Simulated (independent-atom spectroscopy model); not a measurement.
# Neutron scattering length density of FeCu₂GeS₄

Material: FeCu₂GeS₄, density 4.277 g/cm³ (from a cell in the Crystallography Open Database). Calculated from tabulated bound coherent scattering lengths (real part) and cross sections, with absorption scaled as 1/v; nuclear scattering only.

Wavelength 0.5 Å.

| Item | Value |
| --- | --- |
| Scattering length density | 2.98 × 10⁻⁶ Å⁻² |
| Critical q | 0.0122 Å⁻¹ |
| Absorption coefficient | 0.0269 cm⁻¹ |
| Incoherent coefficient | 0.0115 cm⁻¹ |
| N × coherent cross section (no crystal structure) | 0.260 cm⁻¹ |
| 1/e length, absorption and incoherent | 260 mm |
| X-ray scattering length density at Cu Kα (rₑNΣf₁, Henke) | 33.1 × 10⁻⁶ Å⁻² |
